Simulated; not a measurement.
SnAu: dependence on the functional

Method: plane-wave DFT with PAW. The atoms stay where they are, in a cell that isn't relaxed at these levels; pressure is positive in compression. Spin–orbit coupling is left out, which matters for the gaps of heavy elements.

```
CELL_PARAMETERS angstrom
4.31400 0.00000 0.00000
-2.15700 3.73603 0.00000
0.00000 0.00000 5.51200
ATOMIC_POSITIONS crystal
Sn 0.33333 0.66667 0.25000
Sn 0.66667 0.33333 0.75000
Au 0.00000 0.00000 0.00000
Au 0.00000 0.00000 0.50000
```

* occupation rule: Gaussian smearing, 0.1 eV
* spin treatment: unpolarised

```
functional mesh cutoff (eV) gap on mesh (eV) P (GPa)
       PBE  12×12×8          420             metal      6.6
       LDA  12×12×8          420             metal     -1.0
    PBEsol  12×12×8          420             metal      1.6
    r2SCAN  12×12×8          500             metal      3.4
     HSE06    6×6×4          420             metal      3.3
```

Rough cost on one shared core, as a multiple of the first run's: LDA 0.7, PBEsol 0.7, r2SCAN 1.9, HSE06 6.

Wall times with 4 atoms in the input: PBEsol single point, 13 s; LDA single point, 13 s; PBE single point, 21 s; r2SCAN single point, 36 s; HSE06 single point, 1.8 min. They ran on one thread of Arm Neoverse V1 or Arm Neoverse V2. This isn't a like-for-like benchmark. The hosts were shared, so the times are rough. The program was a development build.
